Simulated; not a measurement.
# CuCl: starts and ends of a spin-polarised SCF, part 2 of 2

Wanted: the lowest electronic state of CuCl in this cell. One SCF may end in a higher state, so several starts are tried. We look at CuCl: the deposited crystal structure (space group P6_3mc), with 4 atoms per cell. Source: COD entry 9008865, which need not be the ambient phase.

DFT PBE, PAW, plane waves, scalar-relativistic. Earlier steps stand in the parts before.

**7. Moments ++ scaled by 0.5, plain SCF**

Contents of input.yaml:

```yaml
crystal:
  lattice:
    - [3.91000029, 0.0, 0.0]
    - [-1.95500015, 3.38615958, 0.0]
    - [0.0, 0.0, 6.42]
  atoms:
    - { symbol: Cu, position: [0.33333333, 0.66666667, 0.0], spin: 0.5 }
    - { symbol: Cu, position: [0.66666667, 0.33333333, 0.5], spin: 0.5 }
    - { symbol: Cl, position: [0.33333333, 0.66666667, 0.385] }
    - { symbol: Cl, position: [0.66666667, 0.33333333, 0.885] }
magnetization:
  spin_polarized: true
hamiltonian:
  xc: pbe
  pseudopotentials: { kind: paw }
basis:
  ecutwfc: 420
kpoints:
  mp_grid: { grid: [6, 6, 3] }
scf:
  occupations: { method: fermi_dirac, width: 0.1 }
  lower_state_search: "off"
output:
  forces: true
  stress: true
```

Standard output (excerpt; [...] marks lines left out):

```text
[... 22 lines as in an earlier run ...]
Starting moments: Σ|m| = 1 μB on 2 of 4 sites
[... 2 lines as in an earlier run ...]
SCF iter   1: F=—  HF=-15412.540081 eV  |F-HF|=—  |Δ(HF+E_count)|=         —  Δρ=8.17e-2 (↑1.97e-2 ↓8.17e-2)  dr2=6.64e0  dr2_m=1.00e0  M=0.000 μB ∫|m|=0.098 μB  β_m=0.30  ethr=3.10e-3  ⟨swp⟩=6.0  Hψ=3391  notcnv=0
[...]
[... 1 line as in an earlier run ...]
[...]
spin-set hold released at iteration 7 (site moments contracting): the magnetisation degrees of freedom join the quasi-Newton model from the next iteration; the mixer history was flushed
[...]
SCF iter  16: F=-15410.807358 eV  HF=-15410.807358 eV  |F-HF|=6.18e-11  |Δ(HF+E_count)|=   1.26e-9  Δρ=1.30e-7 (↑1.30e-7 ↓1.13e-7)  dr2=4.04e-11  dr2_m=5.91e-12  M=0.000 μB ∫|m|=0.000 μB  ethr=1.35e-12  ⟨swp⟩=1.0  Hψ=2349  notcnv=0
WARN: the starting moments were not kept: the SCF closed with an absolute magnetisation of 3.4e-6 μB, where they sum to 1 μB in size (2 sites). That is at most 0.1 of that sum. Measured as dr2_m measures the in/out step, that magnetisation stands 1.6e-12 eV from none, at or under the [...]
SCF converged after 16 iterations
Magnetization: 0.0000 μB (26.0000 up, 26.0000 down)
Absolute magnetization: 0.0000 μB (∫|ρ↑−ρ↓|, with the PAW one-centre terms)
Spin contamination: 0.0000 ħ² per cell (⟨S²⟩ above its minimum at these occupations)
Per-site moments (μB) at R_I (Å): [(-1.6480086147278416e-7, 0.9797305709441525), (-1.6480086168504808e-7, 0.9797305709441525), (-4.3137157993548313e-7, 0.9797305709441525), (-4.313715797125379e-7, 0.9797305709441525)]
Free energy (F): -15410.807358 eV
[...]
E sigma→0 (E₀):  -15410.805253 eV
Entropy (-TS):   -0.004210 eV (-1.053 meV/atom)
Fermi energy:    6.861248 eV
[... 26 lines left out: energy terms, forces, stress ...]
```

It took 4.8 s on 2 threads of an Arm CPU, shared host; peak memory 0.33 GiB.

Nothing new: the 16 iterations lead to the state found in step 2 (non-magnetic).

**8. A moment on one site alone, plain SCF**

input.yaml: that of step 7 with these lines changed.

```diff
@@ -6,4 +6,4 @@
   atoms:
-    - { symbol: Cu, position: [0.33333333, 0.66666667, 0.0], spin: 0.5 }
-    - { symbol: Cu, position: [0.66666667, 0.33333333, 0.5], spin: 0.5 }
+    - { symbol: Cu, position: [0.33333333, 0.66666667, 0.0] }
+    - { symbol: Cu, position: [0.66666667, 0.33333333, 0.5], spin: 1.0 }
     - { symbol: Cl, position: [0.33333333, 0.66666667, 0.385] }
```

Standard output (excerpt; [...] marks lines left out):

```text
[... 14 lines as in an earlier run ...]
Magnetic group: BNS 156.49 (UNI 1279), of the structure as read, at distance tolerance 4.4e-5 Å
[... 7 lines as in an earlier run ...]
Starting moments: Σ|m| = 1 μB on 1 of 4 sites
[... 2 lines as in an earlier run ...]
SCF iter   1: F=—  HF=-15412.425798 eV  |F-HF|=—  |Δ(HF+E_count)|=         —  Δρ=8.91e-2 (↑4.10e-2 ↓8.91e-2)  dr2=6.63e0  dr2_m=2.00e0  M=0.000 μB ∫|m|=0.100 μB  β_m=0.30  ethr=3.10e-3  ⟨swp⟩=5.9  Hψ=4098  notcnv=0
[...]
[... 1 line as in an earlier run ...]
[...]
spin-set hold released at iteration 7 (site moments contracting): the magnetisation degrees of freedom join the quasi-Newton model from the next iteration; the mixer history was flushed
[...]
SCF iter  17: F=-15410.807358 eV  HF=-15410.807358 eV  |F-HF|=8.73e-11  |Δ(HF+E_count)|=   2.60e-9  Δρ=1.41e-7 (↑1.41e-7 ↓1.12e-7)  dr2=6.88e-11  dr2_m=1.93e-12  M=0.000 μB ∫|m|=0.000 μB  ethr=2.53e-12  ⟨swp⟩=1.0  Hψ=2834  notcnv=0
WARN: the starting moments were not kept: the SCF closed with an absolute magnetisation of 1.6e-6 μB, where they sum to 1 μB in size (1 site). That is at most 0.1 of that sum. Measured as dr2_m measures the in/out step, that magnetisation stands 5.0e-13 eV from none, at or under the [...]
SCF converged after 17 iterations
Magnetization: 0.0000 μB (26.0000 up, 26.0000 down)
Absolute magnetization: 0.0000 μB (∫|ρ↑−ρ↓|, with the PAW one-centre terms)
Spin contamination: 0.0000 ħ² per cell (⟨S²⟩ above its minimum at these occupations)
Per-site moments (μB) at R_I (Å): [(-1.9307994580946588e-8, 0.9797305709441525), (-1.3601098666551417e-7, 0.9797305709441525), (-3.162505459415352e-7, 0.9797305709441525), (-6.331683621706143e-8, 0.9797305709441525)]
Free energy (F): -15410.807358 eV
[...]
E sigma→0 (E₀):  -15410.805253 eV
Entropy (-TS):   -0.004210 eV (-1.053 meV/atom)
Fermi energy:    6.861247 eV
[... 26 lines left out: energy terms, forces, stress ...]
```

It took 6.3 s on 2 threads of an Arm CPU, shared host; peak memory 0.35 GiB.

This is the state of step 2 again (non-magnetic), after 17 iterations.

**9. Parallel moments, Broyden mixing, no switch to direct minimisation**

input.yaml: that of step 8 with these lines changed.

```diff
@@ -6,3 +6,3 @@
   atoms:
-    - { symbol: Cu, position: [0.33333333, 0.66666667, 0.0] }
+    - { symbol: Cu, position: [0.33333333, 0.66666667, 0.0], spin: 1.0 }
     - { symbol: Cu, position: [0.66666667, 0.33333333, 0.5], spin: 1.0 }
@@ -22,2 +22,4 @@
   lower_state_search: "off"
+  algorithm: density_mixing
+  mixing: { algorithm: broyden, beta: 0.3 }
 output:
```

Standard output (excerpt; [...] marks lines left out):

```text
[... 22 lines as in an earlier run ...]
Starting moments: Σ|m| = 2 μB on 2 of 4 sites
[... 2 lines as in an earlier run ...]
SCF iter   1: F=—  HF=-15412.196404 eV  |F-HF|=—  |Δ(HF+E_count)|=         —  Δρ=1.17e-1 (↑3.34e-2 ↓1.17e-1)  dr2=6.61e0  dr2_m=4.01e0  M=0.000 μB ∫|m|=0.197 μB  β_m=0.30  ethr=3.10e-3  ⟨swp⟩=6.6  Hψ=3612  notcnv=0
[... 2 lines as in an earlier run ...]
[...]
spin-set hold released at iteration 7 (site moments contracting): the magnetisation degrees of freedom join the quasi-Newton model from the next iteration; the mixer history was flushed
[...]
SCF iter  17: F=-15410.807358 eV  HF=-15410.807358 eV  |F-HF|=9.40e-10  |Δ(HF+E_count)|=   5.88e-9  Δρ=1.36e-6 (↑1.36e-6 ↓1.35e-6)  dr2=3.50e-9  dr2_m=5.17e-11  M=-0.000 μB ∫|m|=0.000 μB  ethr=1.61e-11  ⟨swp⟩=1.5  Hψ=2654  notcnv=0
WARN: the starting moments were not kept: the SCF closed with an absolute magnetisation of 5.3e-6 μB, where they sum to 2 μB in size (2 sites). That is at most 0.1 of that sum. Measured as dr2_m measures the in/out step, that magnetisation stands 4.5e-12 eV from none, at or under the [...]
this state was not tested for a lower state beside it, because the mixer in use, unlike msr1, does not test its closes by its own steps (another_mixer; see scf.mixing.algorithm and scf.lower_state_search)
SCF converged after 17 iterations
Magnetization: -0.0000 μB (26.0000 up, 26.0000 down)
Absolute magnetization: 0.0000 μB (∫|ρ↑−ρ↓|, with the PAW one-centre terms)
Spin contamination: 0.0000 ħ² per cell (⟨S²⟩ above its minimum at these occupations)
Per-site moments (μB) at R_I (Å): [(3.277764809180262e-7, 0.9797305709441525), (3.277764807876036e-7, 0.9797305709441525), (-7.655801257853267e-7, 0.9797305709441525), (-7.655801260635423e-7, 0.9797305709441525)]
Free energy (F): -15410.807358 eV
[...]
E sigma→0 (E₀):  -15410.805253 eV
Entropy (-TS):   -0.004211 eV (-1.053 meV/atom)
Fermi energy:    6.861267 eV
[... 26 lines left out: energy terms, forces, stress ...]
```

Run time: 5.1 s. Hardware: 2 threads of an Arm CPU, shared host; peak memory 0.33 GiB.

The run ends in the same state as step 2 (non-magnetic); it took 17 iterations.

**10. Parallel moments, spin not held back in the first iterations, no switch to direct minimisation**

input.yaml: that of step 9 with these lines changed.

```diff
@@ -23,3 +23,3 @@
   algorithm: density_mixing
-  mixing: { algorithm: broyden, beta: 0.3 }
+  mixing: { spin_hold: "off" }
 output:
```

Standard output (excerpt; [...] marks lines left out):

```text
[... 22 lines as in an earlier run ...]
Starting moments: Σ|m| = 2 μB on 2 of 4 sites
[... 2 lines as in an earlier run ...]
SCF iter   1: F=—  HF=-15412.196404 eV  |F-HF|=—  |Δ(HF+E_count)|=         —  Δρ=1.17e-1 (↑3.34e-2 ↓1.17e-1)  dr2=6.61e0  dr2_m=4.01e0  M=0.000 μB ∫|m|=0.197 μB  β_m=0.30  ethr=3.10e-3  ⟨swp⟩=6.6  Hψ=3612  notcnv=0
[... 2 lines as in an earlier run ...]
[...]
SCF iter  11: F=-15410.807358 eV  HF=-15410.807358 eV  |F-HF|=2.25e-9  |Δ(HF+E_count)|=   8.35e-8  Δρ=5.22e-7 (↑5.22e-7 ↓4.65e-7)  dr2=1.06e-9  dr2_m=3.01e-11  M=-0.000 μB ∫|m|=0.000 μB  ethr=4.74e-11  ⟨swp⟩=1.4  Hψ=2458  notcnv=0
WARN: the starting moments were not kept: the SCF closed with an absolute magnetisation of 6.2e-6 μB, where they sum to 2 μB in size (2 sites). That is at most 0.1 of that sum. Measured as dr2_m measures the in/out step, that magnetisation stands 6.5e-12 eV from none, at or under the [...]
SCF converged after 11 iterations
Magnetization: -0.0000 μB (26.0000 up, 26.0000 down)
Absolute magnetization: 0.0000 μB (∫|ρ↑−ρ↓|, with the PAW one-centre terms)
Spin contamination: 0.0000 ħ² per cell (⟨S²⟩ above its minimum at these occupations)
Per-site moments (μB) at R_I (Å): [(4.028204757520267e-7, 0.9797305709441525), (4.028204754714158e-7, 0.9797305709441525), (6.938455683027329e-7, 0.9797305709441525), (6.938455682341389e-7, 0.9797305709441525)]
Free energy (F): -15410.807358 eV
[...]
E sigma→0 (E₀):  -15410.805253 eV
Entropy (-TS):   -0.004210 eV (-1.053 meV/atom)
Fermi energy:    6.861251 eV
[... 26 lines left out: energy terms, forces, stress ...]
```

Wall time 3.6 s (2 threads of an Arm CPU, shared host); peak memory 0.34 GiB.

This is the state of step 2 again (non-magnetic), after 11 iterations.

**11. The runs side by side**

```
step  iterations  state  moments of Cu1 Cu2 (μB)  total (μB)  gap (eV)  pressure (GPa)  above lowest (meV/atom)
   2          16      1                0.00 0.00        0.00      0.44            -2.4                      0.0
   3          17      1                0.00 0.00        0.00      0.44            -2.4                      0.0
   4           7      1                0.00 0.00        0.00      0.44            -2.4                      0.0
   5          12      1                0.00 0.00        0.00      0.44            -2.4                      0.0
   6          15      1                0.00 0.00        0.00      0.44            -2.4                      0.0
   7          16      1                0.00 0.00        0.00      0.44            -2.4                      0.0
   8          17      1                0.00 0.00        0.00      0.44            -2.4                      0.0
   9          17      1                0.00 0.00        0.00      0.44            -2.4                      0.0
  10          11      1                0.00 0.00        0.00      0.44            -2.4                      0.0
```

States are numbered from the lowest. Starts by step: 2 parallel moments, plain SCF; 3 opposed moments +-, plain SCF; 4 no spin polarisation; 5 spin on, no moments given (the program may seed its own), plain SCF; 6 parallel moments scaled by 0.1, plain SCF; 7 moments ++ scaled by 0.5, plain SCF; 8 a moment on one site alone, plain SCF; 9 parallel moments, Broyden mixing, no switch to direct minimisation; 10 parallel moments, spin not held back in the first iterations, no switch to direct minimisation.

The 9 runs of this session took 39 s in all, from 1.3 s to 6.3 s each.

Decimal logarithm of the largest residual (eV) by iteration, counted through all cycles of a run (7 of the 9 runs):

```
iteration  step 2  step 3  step 4  step 5  step 6  step 7  step 8
        1     0.8     0.8    -3.2     0.8     0.8     0.8     0.8
        2     0.3     0.3    -3.6    -0.2    -0.1    -0.1     0.0
        3     0.0     0.0    -3.9    -0.1    -0.7    -0.6    -0.3
        4    -0.3    -0.3    -4.8    -0.5    -1.5    -0.9    -0.6
        5    -0.6    -0.6    -5.4    -0.8    -2.4    -1.2    -0.9
        7    -1.1    -1.1    -7.4    -2.6    -2.0    -1.7    -1.4
        8    -1.4    -1.4       -    -2.4    -3.1    -2.0    -1.7
       10    -4.1    -4.1       -    -4.4    -4.6    -4.2    -4.6
       11    -4.3    -4.3       -    -6.0    -5.7    -4.5    -4.8
       13    -6.3    -6.3       -       -    -7.1    -6.4    -5.6
       14    -7.6    -6.9       -       -    -9.1    -7.8    -6.2
       16   -10.3    -7.9       -       -       -   -10.4    -8.9
       17       -    -9.2       -       -       -       -   -10.2
```

**12. What came out**

The summary covers parts 1 to 2.

| quantity | value |
| --- | --- |
| distinct states | 1 from 9 converged runs |
| lowest state from plain starts | non-magnetic |
| total moment | 0.00 μB per cell |
| gap on the k-mesh | 0.44 eV |
| pressure | -2.4 GPa |
| largest force | 0.044 eV/Å |

The 9 converged runs end in 1 distinct state. Spin polarisation gains nothing here: every starting moment dies out. The search isn't exhaustive: larger magnetic cells and non-collinear orders weren't tried.
